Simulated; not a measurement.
**MnBi2Te4: a series of runs**

Aim: follow a series of runs on MnBi2Te4 and read the state that each reaches.

Program: an electronic-structure code. Level of theory: DFT, PAW plane waves, pbe. These are calculated values, not measurements.

### 1 The structure to begin with

The structure is trigonal, space group R-3m (No. 166). The conventional cell has a = 4.334 Å, b = 4.334 Å, c = 40.910 Å, α = 90.00°, β = 90.00°, γ = 120.00°. Mn (site symmetry -3m) has 6 Te at 2.97 Å as nearest neighbours. Around Bi (site symmetry 3m) lie 6 Te at 3.03 to 3.30 Å. Around Te (site symmetry 3m) lie 3 Bi at 3.03 Å. Around Te (site symmetry 3m) lie 3 Mn at 2.97 Å and 3 Bi at 3.30 Å.

Coordinates:

```
CELL_PARAMETERS angstrom
4.33370 2.50206 27.27353
-2.16685 1.25103 13.63677
0.00000 -2.50206 13.63677
ATOMIC_POSITIONS crystal
Mn 0.00000 0.00000 0.00000
Bi 0.21245 0.42490 0.42490
Bi 0.28755 0.57510 0.57510
Te 0.06665 0.13330 0.13330
Te 0.43335 0.86670 0.86670
Te 0.14720 0.29440 0.29440
Te 0.35280 0.70560 0.70560
Mn 0.50000 0.00000 0.00000
Bi 0.71245 0.42490 0.42490
Bi 0.78755 0.57510 0.57510
Te 0.56665 0.13330 0.13330
Te 0.93335 0.86670 0.86670
Te 0.64720 0.29440 0.29440
Te 0.85280 0.70560 0.70560
```

### 2 A run

File input.yaml:

```yaml
crystal:
  lattice:
    - [4.3337, 2.50206286, 27.27353333]
    - [-2.16685, 1.25103143, 13.63676667]
    - [0.0, -2.50206286, 13.63676667]
  atoms:
    - { symbol: Mn, position: [0.0, 0.0, 0.0], spin: 4.5 }
    - { symbol: Bi, position: [0.21245, 0.4249, 0.4249] }
    - { symbol: Bi, position: [0.28755, 0.5751, 0.5751] }
    - { symbol: Te, position: [0.06665, 0.1333, 0.1333] }
    - { symbol: Te, position: [0.43335, 0.8667, 0.8667] }
    - { symbol: Te, position: [0.1472, 0.2944, 0.2944] }
    - { symbol: Te, position: [0.3528, 0.7056, 0.7056] }
    - { symbol: Mn, position: [0.5, 0.0, 0.0], spin: 4.5 }
    - { symbol: Bi, position: [0.71245, 0.4249, 0.4249] }
    - { symbol: Bi, position: [0.78755, 0.5751, 0.5751] }
    - { symbol: Te, position: [0.56665, 0.1333, 0.1333] }
    - { symbol: Te, position: [0.93335, 0.8667, 0.8667] }
    - { symbol: Te, position: [0.6472, 0.2944, 0.2944] }
    - { symbol: Te, position: [0.8528, 0.7056, 0.7056] }
  symmetry: { tolerance: 0.0003 }
hamiltonian:
  xc: pbe
  pseudopotentials: { kind: paw, paw: { folder: soft_1 } }
basis:
  ecutwfc: 420
magnetization:
  spin_polarized: true
scf:
  occupations: { method: fermi_dirac, width: 0.05 }
kpoints:
  mp_grid: { grid: [3, 6, 6], shift: [0, 0, 0] }
output:
  forces: true
  stress: true
  eigenvalues: true
```

Run with:

```sh
> dft run input.yaml --threads 2 --pin off --max-ram 5632MiB --backend cpu --events-out ev --progress --plain --runs-dir out
```

The program printed (excerpt; [...] marks lines left out):

```text
Warning: RAYON_NUM_THREADS=2 ignored (pool sized by the plan → 2); use --threads N
[...]
Pseudopotentials: kind: paw
Pseudopotential: Mn, paw, valence charge 15, recommended cutoff 420 eV (normal), <dir>
Pseudopotential: Bi, paw, valence charge 15, recommended cutoff 420 eV (normal), <dir>
Pseudopotential: Te, paw, valence charge 16, recommended cutoff 420 eV (normal), <dir>
Functional definition: PBE
[...]
Crystal: 14 atoms, lattice volume = 443.598 Å³
Basis set: ecut = 420 eV, 8683 PW (Γ), FFT grids on a1−a2−a3, a2−a3, a3, exchange–correlation on 108×60×192 points (8 copies of the dense FFT grid, shifted against one another)
Bands: 137, of which v1, the nominal top of the filled ones, is band 109 counted from 1 (108 counted from 0)
Symmetry: 8 space group operations
Space group: R-3m (ITA 166), of the structure as read, at distance tolerance 2.3e-3 Å
Magnetic group: BNS 166.97 (UNI 1327), of the structure as read, at distance tolerance 2.3e-3 Å
k-points: 34 of 108
[...]
Starting moments: Σ|m| = 9 μB on 2 of 14 sites
[...]
SCF iter   1: F=—  HF=-113243.499563 eV  |F-HF|=—  |Δ(HF+E_count)|=         —  Δρ=6.49e-2 (↑2.78e-2 ↓6.49e-2)  dr2=1.97e2  dr2_m=1.62e0  M=6.831 μB ∫|m|=7.207 μB  β_m=0.30  ethr=3.10e-3  ⟨swp⟩=8.0  Hψ=39668  notcnv=0  defer=225
[...]
spin=Collinear: Kerker preconditioning applied to the charge; magnetization (m = ρ↑ − ρ↓) channel mixes plain (no charge-response kernel on spin).
[...]
spin=Collinear: Resta preconditioning applied to the charge; magnetization (m = ρ↑ − ρ↓) channel mixes plain (no charge-response kernel on spin).
[...]
SCF iter  15: F=-113237.452534 eV  HF=-113237.452534 eV  |F-HF|=1.48e-9  |Δ(HF+E_count)|=   4.35e-8  Δρ=3.92e-7 (↑3.92e-7 ↓3.70e-7)  dr2=8.51e-9  dr2_m=1.39e-11  M=10.000 μB ∫|m|=10.054 μB  ethr=2.74e-11  ⟨swp⟩=15.0  Hψ=55767  notcnv=0
[...]
WARN: an SCF from antiferromagnetic starting moments (-4.50, 0.00, 0.00, 0.00, 0.00, 0.00, 0.00, 4.50, 0.00, 0.00, 0.00, 0.00, 0.00, 0.00 Bohr magnetons, atom by atom) was not made, by what the run has read of turns of its moments that order reads lower: the deck asks for what bars it, or [...]
SCF converged after 15 iterations
Magnetization: 10.0001 μB (114.0000 up, 104.0000 down)
Absolute magnetization: 10.0549 μB (∫|ρ↑−ρ↓|, with the PAW one-centre terms)
Spin contamination: 0.0592 ħ² per cell (⟨S²⟩ above its minimum at these occupations)
[...]
Free energy (F): -113237.452534 eV
[...]
E sigma→0 (E₀):  -113237.452426 eV
Entropy (-TS):   -0.000216 eV (-0.015 meV/atom)
Fermi energy:    9.695758 eV
[...]
--- Forces (eV/Å), atoms counted from 1 ---
  atom   1  Mn    -0.00000000     0.00000000     0.00000000
  atom   2  Bi     0.00000002     0.00000001    -0.35405718
  atom   3  Bi    -0.00000002    -0.00000001     0.35405718
  atom   4  Te     0.00000002     0.00000001     0.22120228
  atom   5  Te    -0.00000002    -0.00000001    -0.22120228
  atom   6  Te    -0.00000005    -0.00000003     0.28950593
  atom   7  Te     0.00000005     0.00000003    -0.28950593
  atom   8  Mn     0.00000000    -0.00000000    -0.00000000
[...]
--- Stress (GPa, compression-positive) ---
        1.017075      -0.000000       0.000000
       -0.000000       1.017075       0.000000
        0.000000       0.000000       0.940958
  P = ⅓ Tr σ = 0.9917 GPa (9.917 kbar)
--- Band table (eV; the first three rows and the last of 68) ---
[...]
```

Caution: the run may have ended on a state that is not the lowest.

Run time: 69 s. Hardware: 2 threads of AMD EPYC 9R45 (Zen 5), shared host; peak memory 2.8 GiB.

### 3 A run

input.yaml, as its differences from that of step 2:

```diff
@@ -13,3 +13,3 @@
     - { symbol: Te, position: [0.3528, 0.7056, 0.7056] }
-    - { symbol: Mn, position: [0.5, 0.0, 0.0], spin: 4.5 }
+    - { symbol: Mn, position: [0.5, 0.0, 0.0], spin: -4.5 }
     - { symbol: Bi, position: [0.71245, 0.4249, 0.4249] }
@@ -36 +36,5 @@
   eigenvalues: true
+  write_density: true
+  write_potential: true
+  elf: true
+  volumetric_format: npy
```

Run with:

```sh
> dft run input.yaml --threads 2 --pin off --max-ram 5632MiB --backend cpu --events-out ev --progress --plain --runs-dir out
```

The program printed:

```text
Warning: RAYON_NUM_THREADS=2 ignored (pool sized by the plan → 2); use --threads N
basis.fft_grid_basis auto: the FFT boxes are laid along the combinations [[1, -2, 0], [0, 1, 0], [0, -1, 1]] of the cell's own vectors, 8.667, 13.864 and 4.334 Å long. The dense box has 60×96×30 points. Along the cell's own vectors, as sized, it would have 192×96×96, 10.24 times as many. Of the 4 symmetry operations that the crystal satisfies within crystal.symmetry.tolerance (time reversal apart; of a slab, those that keep its plane) the dense box along the cell's own vectors carries 4, and the one as laid loses 2 of those. basis.fft_grid_basis: typed keeps the cell's own vectors: state it where this run's energies or levels are differenced outside the engine with another run's, or held beside a run that keeps those vectors. Those combinations have planes normal to reciprocal vector 3, as the cell's own vectors have. Each planar average written beside output.write_density, output.write_potential has a row for each plane of the box: 30. The volumetric files lie along those combinations, not along the cell's own vectors: a cube or XSF file states them, and fields.json those of NumPy files.
Engine: dft, x86_64-unknown-linux-gnu
Pseudopotentials: kind: paw
Pseudopotential: Mn, paw, valence charge 15, recommended cutoff 420 eV (normal), <dir>
Pseudopotential: Bi, paw, valence charge 15, recommended cutoff 420 eV (normal), <dir>
Pseudopotential: Te, paw, valence charge 16, recommended cutoff 420 eV (normal), <dir>
Functional definition: PBE
  parameter kappa = 0.804
  parameter beta = 0.06672455060314922
  exchange = pbe_x(kappa = kappa, mu = beta*pi^2/3)
  correlation = pbe_c(beta = beta)
Crystal: 14 atoms, lattice volume = 443.598 Å³
Basis set: ecut = 420 eV, 8683 PW (Γ), FFT grids on a1−2a2, a2, −a2+a3, exchange–correlation on 120×192×60 points (8 copies of the dense FFT grid, shifted against one another)
Bands: 137, of which v1, the nominal top of the filled ones, is band 109 counted from 1 (108 counted from 0)
Symmetry: 4 space group operations
Space group: C2/m (ITA 12), of the structure as read, at distance tolerance 2.3e-3 Å
Magnetic group: BNS 12.63 (UNI 70), of the structure as read, at distance tolerance 2.3e-3 Å
k-points: 34 of 108
Non-local potential: Mn, projectors of the file, l = 0: 3, l = 1: 2, l = 2: 3, l = 3: 1
Non-local potential: Bi, projectors of the file, l = 0: 2, l = 1: 2, l = 2: 2, l = 3: 1
Non-local potential: Te, projectors of the file, l = 0: 2, l = 1: 2, l = 2: 2, l = 3: 1
PAW form: soft (Blöchl's): semilocal exchange-correlation on the pseudo side does not see the compensation charge
PAW one-centre angular grid: Mn, 590 points (default); XC on 64 Gauss nodes
PAW one-centre angular grid: Bi, 590 points (default); XC on 64 Gauss nodes
PAW one-centre angular grid: Te, 590 points (default); XC on 64 Gauss nodes
Initial density: superposition of atomic densities (chi_scale 0.1, normalization cell, long waves 3 % of neutral atoms (reshape's long-wave potential 1.03 eV rms, cloud 2.87 Å wide))
Starting moments: Σ|m| = 9 μB on 2 of 14 sites
Starting magnetic order: antiferromagnet; a translation exchanges its spin sublattices: spin-degenerate at every k-point
Initial wavefunctions: pseudopotential atomic-orbital guess
Functional: x = pbe(κ = 0.804, μ = 0.2195149727645171), c = pbe(β = 0.06672455060314922)
SCF iter   1: F=—  HF=-113243.523011 eV  |F-HF|=—  |Δ(HF+E_count)|=         —  Δρ=5.04e-2 (↑5.04e-2 ↓5.04e-2)  dr2=1.98e2  dr2_m=1.74e0  M=0.000 μB ∫|m|=7.033 μB  β_m=0.30  ethr=3.10e-3  ⟨swp⟩=7.1  Hψ=18939  notcnv=0  defer=374
Mixer restart at iter 1: flushing history
preconditioner: auto → Kerker (q_TF=auto, 2.424 Å⁻¹)  [metal: Δε(μ)=0.002 eV  Ē_g=8.037 eV  σ=0.050 eV  W_gap=0.01  n_scr=110 (ndim 8)  ℏωp=16.0 eV  f_vac=0.007  D(μ)=18.28/eV (n_scr^D=148)]
spin=Collinear: Kerker preconditioning applied to the charge; magnetization (m = ρ↑ − ρ↓) channel mixes plain (no charge-response kernel on spin).
SCF iter   2: F=—  HF=-113243.597571 eV  |F-HF|=—  |Δ(HF+E_count)|=   7.46e-2  Δρ=1.79e-2 (↑1.79e-2 ↓1.79e-2)  dr2=8.28e1  dr2_m=1.98e-1  M=0.000 μB ∫|m|=7.971 μB  β_m=0.38  ethr=3.10e-3  ⟨swp⟩=3.9  Hψ=9872  notcnv=0  defer=529
SCF iter   3: F=—  HF=-113240.431588 eV  |F-HF|=—  |Δ(HF+E_count)|=    3.17e0  Δρ=9.50e-3 (↑9.50e-3 ↓9.50e-3)  dr2=3.81e1  dr2_m=1.03e-2  M=0.000 μB ∫|m|=8.448 μB  β_m=0.43  ethr=3.10e-3  ⟨swp⟩=2.9  Hψ=5826  notcnv=0  defer=513
SCF iter   4: F=—  HF=-113236.971983 eV  |F-HF|=—  |Δ(HF+E_count)|=    3.46e0  Δρ=1.06e-2 (↑1.06e-2 ↓1.06e-2)  dr2=4.16e0  dr2_m=2.25e-1  M=0.000 μB ∫|m|=9.276 μB  β_m=0.66  ethr=3.10e-3  ⟨swp⟩=3.1  Hψ=6469  notcnv=0  defer=517
SCF iter   5: F=—  HF=-113237.528959 eV  |F-HF|=—  |Δ(HF+E_count)|=   5.57e-1  Δρ=5.06e-3 (↑5.06e-3 ↓5.06e-3)  dr2=4.39e-1  dr2_m=7.25e-2  M=0.000 μB ∫|m|=9.600 μB  β_m=0.71  ethr=1.91e-3  ⟨swp⟩=2.7  Hψ=6316  notcnv=0  defer=500
SCF iter   6: F=—  HF=-113237.401882 eV  |F-HF|=—  |Δ(HF+E_count)|=   1.27e-1  Δρ=2.93e-3 (↑2.93e-3 ↓2.93e-3)  dr2=2.76e-1  dr2_m=2.84e-3  M=0.000 μB ∫|m|=9.578 μB  β_m=0.85  ethr=2.01e-4  ⟨swp⟩=3.5  Hψ=6781  notcnv=0  defer=447
SCF iter   7: F=—  HF=-113237.468211 eV  |F-HF|=—  |Δ(HF+E_count)|=   6.63e-2  Δρ=1.51e-3 (↑1.51e-3 ↓1.51e-3)  dr2=5.09e-2  dr2_m=6.63e-3  M=0.000 μB ∫|m|=9.536 μB  β_m=0.93  ethr=1.27e-4  ⟨swp⟩=2.8  Hψ=6347  notcnv=0  defer=432
preconditioner: auto → Resta (q_TF=auto, 2.424 Å⁻¹)  ε∞=4.7  [insulator: Δε(μ)=0.511 eV  Ē_g=8.281 eV  σ=0.050 eV  W_gap=0.99  n_scr=110 (ndim 8)  ℏωp=16.0 eV  f_vac=0.011  D(μ)=0.01/eV (n_scr^D=0)  ε∞_Penn≈4.7]
spin=Collinear: Resta preconditioning applied to the charge; magnetization (m = ρ↑ − ρ↓) channel mixes plain (no charge-response kernel on spin).
SCF iter   8: F=—  HF=-113237.469209 eV  |F-HF|=—  |Δ(HF+E_count)|=   9.97e-4  Δρ=4.91e-4 (↑4.91e-4 ↓4.91e-4)  dr2=3.76e-3  dr2_m=4.89e-4  M=0.000 μB ∫|m|=9.540 μB  β_m=0.96  ethr=2.33e-5  ⟨swp⟩=2.0  Hψ=5637  notcnv=0  defer=432
SCF iter   9: F=—  HF=-113237.470475 eV  |F-HF|=—  |Δ(HF+E_count)|=   1.27e-3  Δρ=1.32e-4 (↑1.32e-4 ↓1.32e-4)  dr2=1.07e-3  dr2_m=2.09e-5  M=0.000 μB ∫|m|=9.543 μB  β_m=0.95  ethr=1.72e-6  ⟨swp⟩=3.1  Hψ=8574  notcnv=0  defer=430
SCF iter  10: F=—  HF=-113237.470573 eV  |F-HF|=—  |Δ(HF+E_count)|=   9.82e-5  Δρ=7.50e-5 (↑7.50e-5 ↓7.50e-5)  dr2=6.17e-5  dr2_m=6.09e-6  M=0.000 μB ∫|m|=9.546 μB  β_m=0.90  ethr=4.89e-7  ⟨swp⟩=2.0  Hψ=5594  notcnv=0  defer=430
SCF iter  11: F=—  HF=-113237.470588 eV  |F-HF|=—  |Δ(HF+E_count)|=   1.44e-5  Δρ=6.40e-5 (↑6.40e-5 ↓6.40e-5)  dr2=6.75e-5  dr2_m=4.42e-7  M=0.000 μB ∫|m|=9.545 μB  β_m=0.70  ethr=2.83e-8  ⟨swp⟩=2.0  Hψ=8368  notcnv=0  defer=430
SCF iter  12: F=—  HF=-113237.470582 eV  |F-HF|=—  |Δ(HF+E_count)|=   5.69e-6  Δρ=2.28e-5 (↑2.28e-5 ↓2.28e-5)  dr2=9.43e-6  dr2_m=6.90e-8  M=0.000 μB ∫|m|=9.546 μB  β_m=0.85  ethr=2.83e-8  ⟨swp⟩=2.0  Hψ=8312  notcnv=0  defer=430
SCF iter  13: F=—  HF=-113237.470583 eV  |F-HF|=—  |Δ(HF+E_count)|=   5.16e-7  Δρ=4.15e-6 (↑4.15e-6 ↓4.15e-6)  dr2=5.29e-7  dr2_m=3.78e-9  M=0.000 μB ∫|m|=9.546 μB  β_m=0.82  ethr=4.33e-9  ⟨swp⟩=2.0  Hψ=8292  notcnv=0  defer=430
SCF iter  14: F=—  HF=-113237.470583 eV  |F-HF|=—  |Δ(HF+E_count)|=   1.58e-7  Δρ=1.14e-6 (↑1.14e-6 ↓1.14e-6)  dr2=1.18e-7  dr2_m=2.90e-10  M=0.000 μB ∫|m|=9.546 μB  β_m=0.87  ethr=2.43e-10  ⟨swp⟩=2.0  Hψ=8364  notcnv=0  defer=430
SCF iter  15: F=-113237.470583 eV  HF=-113237.470583 eV  |F-HF|=8.64e-9  |Δ(HF+E_count)|=   4.35e-8  Δρ=6.52e-7 (↑6.52e-7 ↓6.52e-7)  dr2=1.91e-8  dr2_m=4.99e-11  M=0.000 μB ∫|m|=9.546 μB  ethr=4.59e-11  ⟨swp⟩=19.5  Hψ=38565  notcnv=0
SCF 1 converged in 15 iterations: F = -113237.470583 eV  dr2 = 1.91e-8
SCF converged after 15 iterations
Magnetization: 0.0000 μB (109.0000 up, 109.0000 down)
Absolute magnetization: 9.5546 μB (∫|ρ↑−ρ↓|, with the PAW one-centre terms)
Spin contamination: 4.9963 ħ² per cell (⟨S²⟩ above its minimum at these occupations)
Per-site moments (μB) at R_I (Å): [(4.315041838225228, 1.2234814441306894), (-0.026017802409291718, 1.2494917801031475), (0.026017802409291982, 1.2494917801031467), (-0.012976151373057139, 1.2494917801031475), (0.012976151373054492, 1.2494917801031469), (0.00652487789735642, 1.2234814441306894), (-0.006524877897356026, 1.2234814441306894), (-4.315041838225227, 1.2234814441306887), (0.026017802409291673, 1.2494917801031475), (-0.026017802409292162, 1.2494917801031469), (0.012976151373057035, 1.2494917801031475), (-0.012976151373054664, 1.2494917801031467), (-0.006524877897356267, 1.2234814441306903), (0.00652487789735639, 1.2234814441306887)]
Free energy (F): -113237.470583 eV
Harris-Foulkes:  -113237.470583 eV  (|F-HF|=8.64e-9)
Internal energy: -113237.470407 eV  (E = F + TS)
E sigma→0 (E₀):  -113237.470495 eV
Entropy (-TS):   -0.000176 eV (-0.013 meV/atom)
Fermi energy:    9.680466 eV
--- Per-component energies (eV) ---
  E_band       = -3117.660174
  E_kinetic    = 3009.661502
  E_local      = -24428.603786  (includes V_loc(G=0)·N_el)
  E_nonlocal   = 3098.511161
  E_hartree    = 10935.583448
  E_xc         = -1798.631510
  E_vxc        = -1610.120337  (∫ρ·V_xc dr)
  E_paw        = -82685.394103  (= ΣΔE_a)
  E_vpaw       = -5058.275829  (= ΣTr[D̂ρ^β])
  E_aug_tail   = 0.001741  (compensation charges beyond the density's cutoff)
  E_ewald      = -21368.598860
  E_smearing   = -0.000176  (= −TS)
  E_closure    = 0.000000  (closes the sum)
  Σ components = -113237.470583   (vs F -113237.470583, Δ=0.00e0)
--- Forces (eV/Å), atoms counted from 1 ---
  atom   1  Mn     0.00000000    -0.00000000     0.00000000
  atom   2  Bi    -0.00722544    -0.00417161    -0.36549396
  atom   3  Bi     0.00722544     0.00417161     0.36549396
  atom   4  Te     0.00519643     0.00300016     0.22324521
  atom   5  Te    -0.00519643    -0.00300016    -0.22324521
  atom   6  Te    -0.01324599    -0.00764757     0.31527315
  atom   7  Te     0.01324599     0.00764757    -0.31527315
  atom   8  Mn    -0.00000000     0.00000000     0.00000000
  atom   9  Bi    -0.00722544    -0.00417161    -0.36549396
  atom  10  Bi     0.00722544     0.00417161     0.36549396
  atom  11  Te     0.00519643     0.00300016     0.22324521
  atom  12  Te    -0.00519643    -0.00300016    -0.22324521
  atom  13  Te    -0.01324599    -0.00764757     0.31527315
  atom  14  Te     0.01324599     0.00764757    -0.31527315
  max |Σ_I F_I| component: 8.67e-19 eV/Å
--- Stress (GPa, compression-positive) ---
        0.994401       0.057030       0.050352
        0.057030       0.928548       0.029071
        0.050352       0.029071       0.835318
  P = ⅓ Tr σ = 0.9194 GPa (9.194 kbar)
--- Band table (eV; the first three rows and the last of 68) ---
  k-point 0 ↑: bands = ["-72.2148", "-67.6453", "-40.9691", "-40.9687", "-40.9635", "-36.4841", "-36.4801", "-36.4740", "-27.4117", "-27.4092", "-27.4088", "-27.4075", "-27.4075", "-27.4065", "-27.4060", "-27.4039", "-27.4030", "-27.4030", "-27.4025", "-27.4009", "-27.4004", "-27.3999", "-27.3998", "-27.3993", "-27.3984", "-27.3980", "-27.3970", "-27.3965", "-27.0098", "-27.0098", "-27.0084", "-27.0080", "-27.0076", "-27.0068", "-27.0067", "-27.0062", "-27.0051", "-27.0051", "-27.0031", "-27.0020", "-26.9818", "-26.9815", "-26.9814", "-26.9814", "-26.9800", "-26.9798", "-26.9787", "-26.9786", "-13.8880", "-13.8880", "-13.8770", "-13.8770", "-13.8743", "-13.8742", "-13.8704", "-13.8704", "-13.8691", "-13.8691", "-13.8671", "-13.8670", "-13.8618", "-13.8618", "-13.8603", "-13.8603", "-13.8545", "-13.8544", "-13.8531", "-13.8530", "-3.9179", "-3.6773", "-2.2589", "-2.2519", "-2.1709", "-1.4863", "-1.4573", "-1.4176", "-0.7609", "-0.5991", "0.0908", "1.0496", "4.3013", "4.5860", "5.3313", "5.5463", "5.9619", "6.1986", "6.2684", "6.3035", "6.3956", "6.4518", "6.5062", "6.5729", "6.6934", "6.8018", "7.2642", "7.5986", "7.6003", "7.8197", "7.8272", "7.8275", "7.8644", "7.8831", "7.8995", "8.4081", "8.7015", "8.7042", "8.8910", "8.9831", "9.4346", "9.9600", "10.1864", "10.2851", "10.3073", "10.4045", "10.6501", "10.7446", "10.7602", "10.8286", "10.9388", "10.9458", "11.2492", "11.2584", "11.5155", "11.8034", "12.0527", "12.7613", "12.9900", "13.2248", "13.3656", "13.8664", "14.7212", "14.7797", "14.7939", "15.0184", "15.1898", "15.6673", "15.7886"]
[... 3 lines left out ...]
```

It took 72 s on 2 threads of AMD EPYC 9R45 (Zen 5), shared host; peak memory 2.7 GiB.

Density in a lattice plane of the grid's cell (edges 8.67 and 4.33 Å, at 0.000 of the third edge), which holds Mn.

Ten even steps from '0' (0.08 e/Å³) to '9' (30.83 e/Å³):
```
331000000000331000000000
000000000000000000000000
000000000000000000000000
000000000000000000000000
000000000000000000000000
000000000000000000000000
000000000000000000000000
000000000000000000000000
300000000013300000000013
940000000004940000000004
```
Columns run along the first of these edges and rows up along the second, over one cell in 24 and 10 even steps from the bottom left corner. Atoms in the plane (fractional): Mn at (0.00, 0.00), Mn at (0.50, 0.00).

ELF in the same plane.

Values, 6 rows by 12 columns:
```
0.37 0.36 0.14 0.26 0.26 0.15 0.37 0.36 0.14 0.26 0.26 0.15
0.14 0.14 0.15 0.26 0.40 0.26 0.14 0.14 0.15 0.26 0.40 0.26
0.13 0.26 0.26 0.13 0.26 0.26 0.13 0.26 0.26 0.13 0.26 0.26
0.14 0.26 0.40 0.26 0.15 0.14 0.14 0.26 0.40 0.26 0.15 0.14
0.37 0.15 0.26 0.26 0.14 0.36 0.37 0.15 0.26 0.26 0.14 0.36
0.81 0.37 0.14 0.13 0.14 0.37 0.81 0.37 0.14 0.13 0.14 0.37
```
Columns run along the first of these edges and rows up along the second, over one cell in 12 and 6 even steps from the bottom left corner. Atoms in the plane (fractional): Mn at (0.00, 0.00), Mn at (0.50, 0.00).

Both are smooth fields of the valence electrons: close to the nuclei they are not physical.

Spin density (up less down) in a lattice plane of the grid's cell (edges 8.67 and 4.33 Å, at 0.000 of the third edge), which holds Mn.

Ten even steps from '0' (-9.30 e/Å³) to '9' (9.30 e/Å³):
```
665555544444334444455555
555555544444444444455555
555555545544444444454455
555555545555444444454444
444555544455555444555544
544445444444455554555555
555445444444444554555555
555555444444444444555555
655555444443344444555556
975555544442024444555557
```
Columns run along the first of these edges and rows up along the second, over one cell in 24 and 10 even steps from the bottom left corner. Atoms in the plane (fractional): Mn at (0.00, 0.00), Mn at (0.50, 0.00).

The highest ELF values outside the cores: 0.71 beside Te, off the lines to its neighbours, 1.4 Å from Te; 0.71 on the Te–Mn line, 1.3 Å from Te; 0.66 on the Te–Bi line, 1.3 Å from Te.

### 4 The runs at a glance

| step | level | volume (Å³/atom) | pressure (GPa) | largest spin moment (μB) | time |
| --- | --- | --- | --- | --- | --- |
| 2 | DFT, PAW plane waves, pbe | 31.686 | 1.0 | 4.35 | 69 s |
| 3 | DFT, PAW plane waves, pbe | 31.686 | 0.9 | 4.32 | 72 s |

Each row holds for the state that its run reached, which need not be the ground state, so the rows aren't joined into a trend here.
